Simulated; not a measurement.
# ScCuO2: starts and ends of a spin-polarised SCF

How much does the result for ScCuO2 depend on the starting moments? The same cell is run from several starts. The cell (8 atoms) is ScCuO2 in the measured crystal structure (space group P6_3/mmc). Source: COD entry 4000159; the sample's temperature and pressure aren't taken into account.

Program: an electronic-structure code. Level of theory: DFT r2SCAN, PAW, plane waves, scalar-relativistic. These are calculated values, not measurements.

### 1 Starting point

It takes space group P6_3/mmc (No. 194, hexagonal). Conventional cell: a = 3.216 Å, b = 3.216 Å, c = 11.407 Å, α = 90.00°, β = 90.00°, γ = 120.00°. Cu (site symmetry -6m2) is surrounded by 2 O at 1.83 Å. Sc (site symmetry -3m) is surrounded by 6 O at 2.12 Å. Around O (site symmetry 3m) lie 1 Cu at 1.83 Å and 3 Sc at 2.12 Å.

As a file:

```cif
data_structure
_symmetry_space_group_name_H-M 'P 1'
_symmetry_Int_Tables_number 1
_cell_length_a 3.2164
_cell_length_b 3.2164
_cell_length_c 11.4070
_cell_angle_alpha 90.000
_cell_angle_beta 90.000
_cell_angle_gamma 120.000
_cell_volume 102.20
loop_
_atom_site_label
_atom_site_type_symbol
_atom_site_fract_x
_atom_site_fract_y
_atom_site_fract_z
_atom_site_occupancy
Cu1 Cu 0.33333 0.66667 0.25000 1
Cu2 Cu 0.66667 0.33333 0.75000 1
Sc1 Sc 0.00000 0.00000 0.00000 1
Sc2 Sc 0.00000 0.00000 0.50000 1
O1 O 0.33333 0.66667 0.08945 1
O2 O 0.66667 0.33333 0.58945 1
O3 O 0.33333 0.66667 0.41055 1
O4 O 0.66667 0.33333 0.91055 1
```

Labels such as O8 number the atoms in the order of the input file.

Planned first: parallel moments, plain SCF; opposed moments +-, plain SCF; no spin polarisation; spin on, no moments given (the program may seed its own), plain SCF. Further starts follow from what these give.

“Plain SCF” means no search for lower states. Ends within 0.2 meV/atom and 0.1 μB count as one state.

The total moment includes the space between the atomic spheres.

### 2 Parallel moments, plain SCF

input.yaml reads:

```yaml
crystal:
  lattice:
    - [3.21639822, 0.0, 0.0]
    - [-1.60819911, 2.78548257, 0.0]
    - [0.0, 0.0, 11.407]
  atoms:
    - { symbol: Cu, position: [0.33333333, 0.66666667, 0.25], spin: 1.0 }
    - { symbol: Cu, position: [0.66666667, 0.33333333, 0.75], spin: 1.0 }
    - { symbol: Sc, position: [0.0, 0.0, 0.0] }
    - { symbol: Sc, position: [0.0, 0.0, 0.5] }
    - { symbol: O, position: [0.33333333, 0.66666667, 0.08945] }
    - { symbol: O, position: [0.66666667, 0.33333333, 0.58945] }
    - { symbol: O, position: [0.33333333, 0.66666667, 0.41055] }
    - { symbol: O, position: [0.66666667, 0.33333333, 0.91055] }
magnetization:
  spin_polarized: true
hamiltonian:
  xc: r2scan
  pseudopotentials: { kind: paw }
basis:
  ecutwfc: 500
kpoints:
  mp_grid: { grid: [6, 6, 2] }
scf:
  occupations: { method: gaussian, width: 0.02 }
  lower_state_search: "off"
output:
  forces: true
  stress: true
```

Started as:

```sh
> dft run input.yaml --threads 2 --pin off --max-ram 5120MiB --backend cpu --events-out ev --progress --plain --runs-dir out
```

The log of the run, cut to the lines that bear on the results:

```text
[...]
Pseudopotentials: kind: paw
Pseudopotential: Cu, paw, valence charge 19, recommended cutoff 500 eV (meta_gga), Cu.paw
Pseudopotential: Sc, paw, valence charge 11, recommended cutoff 500 eV (meta_gga), Sc.paw
Pseudopotential: O, paw, valence charge 6, recommended cutoff 500 eV (meta_gga), O.paw
Functional definition: r2SCAN
[...]
Crystal: 8 atoms, lattice volume = 102.198 Å³
Basis set: ecut = 500 eV, 2555 PW (Γ), exchange–correlation on 96×96×360 points (64 copies of the dense FFT grid, shifted against one another)
Bands: 52, of which v1, the nominal top of the filled ones, is band 42 counted from 1 (41 counted from 0)
Symmetry: 24 space group operations
Space group: P63/mmc (ITA 194), of the structure as read, at distance tolerance 4.7e-5 Å
Magnetic group: BNS 194.263 (UNI 1493), of the structure as read, at distance tolerance 4.7e-5 Å
k-points: 14 of 72
[...]
Starting moments: Σ|m| = 2 μB on 2 of 8 sites
[...]
SCF iter   1: F=-19827.036968 eV  HF=-19827.178977 eV  |F-HF|=1.42e-1  |Δ(HF+E_count)|=         —  Δρ=8.24e-2 (↑4.87e-2 ↓8.24e-2)  dr2=2.43e0  dr2_τ=1.10e-1  dr2_m=3.49e0  M=0.000 μB ∫|m|=0.400 μB  β_m=0.30  ethr=2.88e-3  ⟨swp⟩=1.1  Hψ=6462  notcnv=0
[...]
spin=Collinear: Resta preconditioning applied to the charge; magnetization (m = ρ↑ − ρ↓) channel mixes plain (no charge-response kernel on spin).
[...]
spin-set hold released at iteration 8 (site moments contracting): the magnetisation degrees of freedom join the quasi-Newton model from the next iteration; the mixer history was flushed
[...]
SCF iter  18: F=-19828.359728 eV  HF=-19828.359728 eV  |F-HF|=9.50e-10  |Δ(HF+E_count)|=   9.02e-9  Δρ=1.93e-6 (↑1.93e-6 ↓1.80e-6)  dr2=7.88e-9  dr2_τ=1.11e-11  dr2_m=5.06e-11  M=0.000 μB ∫|m|=0.000 μB  ethr=5.95e-12  ⟨swp⟩=1.0  Hψ=4144  notcnv=0
WARN: the starting moments were not kept: the SCF closed with an absolute magnetisation of 1.6e-5 μB, where they sum to 2 μB in size (2 sites). That is at most 0.1 of that sum. Measured as dr2_m measures the in/out step, that magnetisation stands 3.9e-11 eV from none, at or under the [...]
this state was not tested for a lower state beside it, because the mixer in use, unlike msr1, does not test its closes by its own steps (another_mixer; see scf.mixing.algorithm and scf.lower_state_search)
SCF converged after 18 iterations
Magnetization: 0.0000 μB (42.0000 up, 42.0000 down)
Absolute magnetization: 0.0000 μB (∫|ρ↑−ρ↓|, with the PAW one-centre terms)
Spin contamination: 0.0000 ħ² per cell (⟨S²⟩ above its minimum at these occupations)
[...]
Free energy (F): -19828.359728 eV
[...]
E sigma→0 (E₀):  -19828.359728 eV
Fermi energy:    10.607866 eV
[...]
--- Forces (eV/Å), atoms counted from 1 ---
  atom   1  Cu    -0.00000000     0.00000000     0.00000000
  atom   2  Cu    -0.00000000    -0.00000000     0.00000000
  atom   3  Sc     0.00000000    -0.00000000     0.00000000
  atom   4  Sc     0.00000000    -0.00000000     0.00000000
  atom   5  O      0.00000000     0.00000000     0.09052152
  atom   6  O      0.00000000    -0.00000000     0.09052152
  atom   7  O      0.00000000     0.00000000    -0.09052152
  atom   8  O      0.00000000    -0.00000000    -0.09052152
[...]
--- Stress (GPa, compression-positive) ---
       -0.360548      -0.000000       0.000000
        0.000000      -0.360548       0.000000
        0.000000       0.000000      -2.167363
  P = ⅓ Tr σ = -0.9628 GPa (-9.628 kbar)
```

It took 19 s on 2 threads of Arm Neoverse V2, shared host; peak memory 0.7 GiB.

Result: non-magnetic, a gap of 2.58 eV on the k-mesh.

### 3 Opposed moments +-, plain SCF

input.yaml, as its differences from that of step 2:

```diff
@@ -7,3 +7,3 @@
     - { symbol: Cu, position: [0.33333333, 0.66666667, 0.25], spin: 1.0 }
-    - { symbol: Cu, position: [0.66666667, 0.33333333, 0.75], spin: 1.0 }
+    - { symbol: Cu, position: [0.66666667, 0.33333333, 0.75], spin: -1.0 }
     - { symbol: Sc, position: [0.0, 0.0, 0.0] }
```

Started as:

```sh
> dft run input.yaml --threads 2 --pin off --max-ram 5120MiB --backend cpu --events-out ev --progress --plain --runs-dir out
```

The log of the run, cut to the lines that bear on the results:

```text
[... 14 lines as in an earlier run ...]
Symmetry: 12 space group operations
Space group: P-6m2 (ITA 187), of the structure as read, at distance tolerance 4.7e-5 Å
Magnetic group: BNS 194.267 (UNI 1497), of the structure as read, at distance tolerance 4.7e-5 Å
k-points: 14 of 72 (time reversal used)
[... 11 lines as in an earlier run ...]
Starting moments: Σ|m| = 2 μB on 2 of 8 sites
Starting magnetic order: antiferromagnet; an inversion exchanges its spin sublattices: spin-degenerate at every k-point
[... 3 lines as in an earlier run ...]
SCF iter   1: F=-19827.036802 eV  HF=-19827.179732 eV  |F-HF|=1.43e-1  |Δ(HF+E_count)|=         —  Δρ=6.76e-2 (↑6.76e-2 ↓6.76e-2)  dr2=2.43e0  dr2_τ=1.10e-1  dr2_m=3.48e0  M=0.000 μB ∫|m|=0.366 μB  β_m=0.30  ethr=2.88e-3  ⟨swp⟩=1.0  Hψ=6281  notcnv=0
[...]
[... 1 line as in an earlier run ...]
[...]
spin-set hold released at iteration 8 (site moments contracting): the magnetisation degrees of freedom join the quasi-Newton model from the next iteration; the mixer history was flushed
[...]
SCF iter  18: F=-19828.359728 eV  HF=-19828.359728 eV  |F-HF|=1.50e-9  |Δ(HF+E_count)|=   7.36e-9  Δρ=2.26e-6 (↑2.26e-6 ↓2.26e-6)  dr2=1.16e-8  dr2_τ=1.58e-11  dr2_m=7.19e-11  M=0.000 μB ∫|m|=0.000 μB  ethr=3.99e-12  ⟨swp⟩=1.0  Hψ=4123  notcnv=0
WARN: the starting moments were not kept: the SCF closed with an absolute magnetisation of 1.7e-5 μB, where they sum to 2 μB in size (2 sites). That is at most 0.1 of that sum. Measured as dr2_m measures the in/out step, that magnetisation stands 5.3e-11 eV from none, at or under the [...]
[... 1 line as in an earlier run ...]
SCF converged after 18 iterations
Magnetization: 0.0000 μB (42.0000 up, 42.0000 down)
Absolute magnetization: 0.0000 μB (∫|ρ↑−ρ↓|, with the PAW one-centre terms)
Spin contamination: 0.0000 ħ² per cell (⟨S²⟩ above its minimum at these occupations)
[...]
Free energy (F): -19828.359728 eV
[...]
E sigma→0 (E₀):  -19828.359728 eV
Fermi energy:    10.607870 eV
[... 32 lines left out: energy terms, forces, stress ...]
```

Run time: 30 s. Hardware: 2 threads of Arm Neoverse V2, shared host; peak memory 0.63 GiB.

This is the state of step 2 again (non-magnetic), after 18 iterations.

### 4 No spin polarisation

input.yaml, as its differences from that of step 3:

```diff
@@ -6,4 +6,4 @@
   atoms:
-    - { symbol: Cu, position: [0.33333333, 0.66666667, 0.25], spin: 1.0 }
-    - { symbol: Cu, position: [0.66666667, 0.33333333, 0.75], spin: -1.0 }
+    - { symbol: Cu, position: [0.33333333, 0.66666667, 0.25] }
+    - { symbol: Cu, position: [0.66666667, 0.33333333, 0.75] }
     - { symbol: Sc, position: [0.0, 0.0, 0.0] }
@@ -14,4 +14,2 @@
     - { symbol: O, position: [0.66666667, 0.33333333, 0.91055] }
-magnetization:
-  spin_polarized: true
 hamiltonian:
```

Started as:

```sh
> dft run input.yaml --threads 2 --pin off --max-ram 5120MiB --backend cpu --events-out ev --progress --plain --runs-dir out
```

The log of the run, cut to the lines that bear on the results:

```text
[... 13 lines as in an earlier run ...]
Bands: 50, of which v1, the nominal top of the filled ones, is band 42 counted from 1 (41 counted from 0)
[... 13 lines as in an earlier run ...]
[...]
[... 2 lines as in an earlier run ...]
SCF iter   1: F=-19827.981021 eV  HF=-19828.296466 eV  |F-HF|=3.15e-1  |Δ(HF+E_count)|=         —  Δρ=2.66e-2  dr2=5.46e-1  dr2_τ=3.04e-1  ethr=1.77e-3  ⟨swp⟩=6.0  Hψ=2438  notcnv=0
[...]
SCF iter   8: F=-19828.359728 eV  HF=-19828.359728 eV  |F-HF|=1.83e-8  |Δ(HF+E_count)|=   6.05e-7  Δρ=8.56e-6  dr2=9.47e-8  dr2_τ=3.61e-9  ethr=1.19e-10  ⟨swp⟩=3.0  Hψ=2561  notcnv=0
[...]
SCF converged after 8 iterations
Free energy (F): -19828.359728 eV
[...]
E sigma→0 (E₀):  -19828.359728 eV
Fermi energy:    10.607806 eV
[... 32 lines left out: energy terms, forces, stress ...]
```

It took 5.2 s on 2 threads of Arm Neoverse V2, shared host; peak memory 0.63 GiB.

Nothing new: the 8 iterations lead to the state found in step 2 (non-magnetic).

### 5 Spin on, no moments given (the program may seed its own), plain SCF

input.yaml, as its differences from that of step 4:

```diff
@@ -27 +27,3 @@
   stress: true
+magnetization:
+  spin_polarized: true
```

Started as:

```sh
> dft run input.yaml --threads 2 --pin off --max-ram 5120MiB --backend cpu --events-out ev --progress --plain --runs-dir out
```

The log of the run, cut to the lines that bear on the results:

```text
band count auto-derived: 52 (N_el = 84.0; filled up to band 42; 51 by the electrons, moments and atoms)
[... 30 lines as in an earlier run ...]
[...]
SCF iter   1: F=-19827.021073 eV  HF=-19827.746784 eV  |F-HF|=7.26e-1  |Δ(HF+E_count)|=         —  Δρ=2.96e-2 (↑2.96e-2 ↓2.96e-2)  dr2=2.49e0  dr2_τ=8.23e-2  dr2_m=0.00e0  M=0.000 μB ∫|m|=0.000 μB  β_m=0.30  ethr=2.96e-3  ⟨swp⟩=1.1  Hψ=3135  notcnv=0
[...]
[... 1 line as in an earlier run ...]
[...]
SCF iter  13: F=-19828.359728 eV  HF=-19828.359728 eV  |F-HF|=1.81e-8  |Δ(HF+E_count)|=   1.12e-7  Δρ=3.16e-6 (↑3.16e-6 ↓3.16e-6)  dr2=4.23e-8  dr2_τ=6.36e-10  dr2_m=0.00e0  M=0.000 μB ∫|m|=0.000 μB  ethr=1.19e-10  ⟨swp⟩=3.0  Hψ=2589  notcnv=0
[...]
SCF converged after 13 iterations
Magnetization: 0.0000 μB (42.0000 up, 42.0000 down)
Absolute magnetization: 0.0000 μB (∫|ρ↑−ρ↓|)
Spin contamination: 0.0000 ħ² per cell (⟨S²⟩ above its minimum at these occupations)
Per-site moments (μB) at R_I (Å): [(0.0, 0.755449963125), (0.0, 0.7554499631249999), (0.0, 0.8740263249113062), (0.0, 0.8740263249113062), (0.0, 0.755449963125), (0.0, 0.7554499631250002), (0.0, 0.7554499631250002), (0.0, 0.7554499631249999)]
Free energy (F): -19828.359728 eV
[...]
E sigma→0 (E₀):  -19828.359728 eV
Fermi energy:    10.607866 eV
[... 32 lines left out: energy terms, forces, stress ...]
```

Wall time 9.4 s (2 threads of Arm Neoverse V2, shared host); peak memory 0.7 GiB.

The run ends in the same state as step 2 (non-magnetic); it took 13 iterations.

### 6 Parallel moments scaled by 1.5, plain SCF

input.yaml, as its differences from that of step 5:

```diff
@@ -6,4 +6,4 @@
   atoms:
-    - { symbol: Cu, position: [0.33333333, 0.66666667, 0.25] }
-    - { symbol: Cu, position: [0.66666667, 0.33333333, 0.75] }
+    - { symbol: Cu, position: [0.33333333, 0.66666667, 0.25], spin: 1.5 }
+    - { symbol: Cu, position: [0.66666667, 0.33333333, 0.75], spin: 1.5 }
     - { symbol: Sc, position: [0.0, 0.0, 0.0] }
@@ -14,2 +14,4 @@
     - { symbol: O, position: [0.66666667, 0.33333333, 0.91055] }
+magnetization:
+  spin_polarized: true
 hamiltonian:
@@ -27,3 +29,5 @@
   stress: true
-magnetization:
-  spin_polarized: true
+  write_density: true
+  write_potential: true
+  elf: true
+  volumetric_format: npy
```

Started as:

```sh
> dft run input.yaml --threads 2 --pin off --max-ram 5120MiB --backend cpu --events-out ev --progress --plain --runs-dir out
```

The log of the run, cut to the lines that bear on the results:

```text
[... 13 lines as in an earlier run ...]
Bands: 53, of which v1, the nominal top of the filled ones, is band 42 counted from 1 (41 counted from 0)
[... 15 lines as in an earlier run ...]
Starting moments: Σ|m| = 3 μB on 2 of 8 sites
[... 2 lines as in an earlier run ...]
[...]
SCF iter   1: F=-19827.052212 eV  HF=-19826.469162 eV  |F-HF|=5.83e-1  |Δ(HF+E_count)|=         —  Δρ=1.11e-1 (↑7.76e-2 ↓1.11e-1)  dr2=2.35e0  dr2_τ=1.44e-1  dr2_m=7.83e0  M=0.000 μB ∫|m|=0.604 μB  β_m=0.30  ethr=2.79e-3  ⟨swp⟩=1.0  Hψ=6577  notcnv=0
[...]
[... 1 line as in an earlier run ...]
[...]
spin-set hold released at iteration 8 (site moments contracting): the magnetisation degrees of freedom join the quasi-Newton model from the next iteration; the mixer history was flushed
[...]
SCF iter  19: F=-19828.359728 eV  HF=-19828.359728 eV  |F-HF|=6.48e-10  |Δ(HF+E_count)|=   5.39e-9  Δρ=8.68e-7 (↑8.68e-7 ↓7.64e-7)  dr2=1.62e-9  dr2_τ=2.72e-12  dr2_m=3.84e-11  M=0.000 μB ∫|m|=0.000 μB  ethr=1.80e-11  ⟨swp⟩=4.9  Hψ=6839  notcnv=0
WARN: the starting moments were not kept: the SCF closed with an absolute magnetisation of 1.1e-5 μB, where they sum to 3 μB in size (2 sites). That is at most 0.1 of that sum. Measured as dr2_m measures the in/out step, that magnetisation stands 1.8e-11 eV from none, at or under the [...]
[... 1 line as in an earlier run ...]
SCF converged after 19 iterations
Magnetization: 0.0000 μB (42.0000 up, 42.0000 down)
Absolute magnetization: 0.0000 μB (∫|ρ↑−ρ↓|, with the PAW one-centre terms)
Spin contamination: 0.0000 ħ² per cell (⟨S²⟩ above its minimum at these occupations)
[...]
Free energy (F): -19828.359728 eV
[...]
E sigma→0 (E₀):  -19828.359728 eV
Fermi energy:    10.607858 eV
[... 37 lines left out: energy terms, forces, stress, bands ...]
```

Run time: 26 s. Hardware: 2 threads of Arm Neoverse V2, shared host; peak memory 0.7 GiB.

This is the state of step 2 again (non-magnetic), after 19 iterations.

### 7 The runs side by side

```tsv
step	iterations	state	moments of Cu1 Cu2 (μB)	total (μB)	gap (eV)	pressure (GPa)	above lowest (meV/atom)
2	18	1	0.00 0.00	0.00	2.58	-1.0	0.0
3	18	1	0.00 0.00	0.00	2.58	-1.0	0.0
4	8	1	0.00 0.00	0.00	2.58	-1.0	0.0
5	13	1	0.00 0.00	0.00	2.58	-1.0	0.0
6	19	1	0.00 0.00	0.00	2.58	-1.0	0.0
```

States are numbered from the lowest. Starts by step: 2 parallel moments, plain SCF; 3 opposed moments +-, plain SCF; 4 no spin polarisation; 5 spin on, no moments given (the program may seed its own), plain SCF; 6 parallel moments scaled by 1.5, plain SCF.

The 5 runs of this session took 90 s in all, from 5.2 s to 30 s each.

Decimal logarithm of the largest residual (eV) by iteration, counted through all cycles of a run:

```tsv
iteration	step 2	step 3	step 4	step 5	step 6
1	0.5	0.5	-0.3	0.4	0.9
2	0.3	0.3	-0.8	0.5	0.6
3	0.0	0.0	-1.5	0.0	0.3
4	-0.3	-0.3	-2.6	-0.3	0.1
5	-0.5	-0.5	-3.6	0.1	-0.2
6	-0.8	-0.8	-4.7	-1.6	-0.4
8	-1.3	-1.3	-7.0	-2.3	-0.9
9	-1.5	-1.5	-	-3.3	-1.2
11	-4.2	-4.2	-	-5.3	-4.2
12	-4.7	-4.7	-	-5.5	-5.0
14	-6.4	-6.6	-	-	-6.2
16	-6.9	-6.8	-	-	-6.7
17	-8.3	-8.5	-	-	-7.8
19	-	-	-	-	-8.8
```

### 8 Summary of results

```
         quantity                    value
  distinct states  1 from 5 converged runs
     lowest state             non-magnetic
     total moment         0.00 μB per cell
gap on the k-mesh                  2.58 eV
         pressure                 -1.0 GPa
    largest force               0.091 eV/Å
```

What this shows: The 5 converged runs end in 1 distinct state. Spin polarisation gains nothing here: every starting moment dies out. The search isn't exhaustive: larger magnetic cells and non-collinear orders weren't tried.

The gaps are Kohn-Sham values of a semilocal functional, not quasiparticle or optical gaps. Such gaps usually fall short of the measured ones.
